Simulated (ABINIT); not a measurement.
Here is an ABINIT 10.8.3 (patched build) calculation.

The input run.abi:

```
# Pseudopotentials
pp_dirpath "./"
pseudos "Hf.GGA_PBE-JTH.xml, S.GGA_PBE-JTH.xml"

# Structure
acell 3*1.0
rprim
     6.8779684858     0.0000000000     0.0000000000
    -3.4389842429     5.9564954351     0.0000000000
     0.0000000000     0.0000000000    11.4433545989
ntypat 2
znucl 72 16
natom 3
typat 1 2 2
xcart
     0.0000000000     0.0000000000     0.0000000000
    -0.0000000003     3.9709969569     2.7011803942
     3.4389842432     1.9854984782     8.7421742047

# Plane-wave basis
ecut 653.073270 eV
pawecutdg 46.0
pawxcdev 0

# k points
kptopt 1
ngkpt 8 8 5
nshiftk 1
shiftk 0.0 0.0 0.0

# Exchange and correlation
ixc 23

# Bands and occupations
nband 16
occopt 3
tsmear 0.05 eV

# SCF cycle
nstep 100
tolvrs 1.0e-9

# Output
iomode 3
prtwf 0
prteig 0
prtebands 0
enunit 1
prtden 1
prtvha 1
prtvclmb 1
prtpot 1
```

Potentials or basis: JTH PAW PBE v2.0.

Command:

```console
$ abinit run.abi > log 2>&1
```

(1) Predict the pressure.

(2) Estimate the largest force.

(3) Predict the band gap on the k mesh.

Results:

(1) -1.5 GPa.

(2) 0.035 eV/Å.

(3) 1.14 eV, indirect (least direct gap 1.85 eV).

Caveat: the PAW data sets were made with another functional, which shifts forces and pressure a little; spin-orbit coupling is left out, which moves the levels of the heavy elements; an odd mesh through Γ misses points on the zone boundary, where band edges often lie; this functional lacks dispersion, which binds the layers, so the pressure and a relaxed spacing across them are unreliable.

The gap isn't set beside the measured one, since this odd mesh misses points on the zone boundary.

A run of the WC single point behind this (3 atoms in its input) took 58 s of wall time on one thread of Arm Neoverse V2. The host was shared, so the time is rough.
